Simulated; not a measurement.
The system is MnBr2.

```
Br Mn
1.0
     3.82000    0.00000    0.00000
    -1.91000    3.30822    0.00000
     0.00000    0.00000    6.19000
Br Mn
2 1
Direct
  0.66667 0.33333 0.75000
  0.33333 0.66667 0.25000
  0.00000 0.00000 0.00000
```

Base run:

```yaml
Program: an electronic-structure code
Functional: PBEsol
Potentials_or_basis: built-in PAW
Cutoff: "420 eV (not typed: the program's choice for these potentials)"
k_mesh: 8 × 8 × 5
Occupations: fermi-dirac, width 0.05 eV
Spin: no spin polarisation
```

Its results: band gap on the k mesh none (metal or under the smearing width); pressure -11.4 GPa; largest force 1.791 eV/Å.

Problem. The run is repeated on the same cell with these changes: spin from no spin polarisation to collinear spin, ferromagnetic start. What comes out?

Solution. Band gap on the k mesh 1.36 eV, indirect (least direct gap 1.43 eV); pressure -1.4 GPa; net moment 5.00 μB per cell; site moments Br +0.11; Mn +4.42 μB; largest force 0.399 eV/Å.

Caveats: the cell's inner coordinates are idealised or old, which leaves forces on the atoms; this functional lacks dispersion, which binds the layers, so the pressure and a relaxed spacing across them are unreliable; the PAW data sets come from PBE, with cores solved anew for the run's functional, which leaves a small shift of forces and pressure; an odd number of electrons without spin polarisation forces a metal (some runs); a magnetic or distorted state may lie lower (some runs); semilocal functionals often make such compounds metallic where correlation or magnetic order opens a gap, which also shifts bond lengths (some runs); odd divisions of the mesh miss points on the zone boundary, where band edges often lie, so the gap on the mesh can be too wide (some runs).

A k mesh can miss the band edges.

Of two timed runs behind this (PBEsol single point; inputs of 3 atoms), the shorter needed 1.7 s of wall time and the longer 6.2 s, on 2 threads of Arm Neoverse V2. Launch command: `dft run input.yaml --threads 2 --pin off --max-ram 5632MiB --backend cpu --events-out ev --progress --plain --runs-dir out`. The hosts were shared, so the times are rough. The program was a development build.
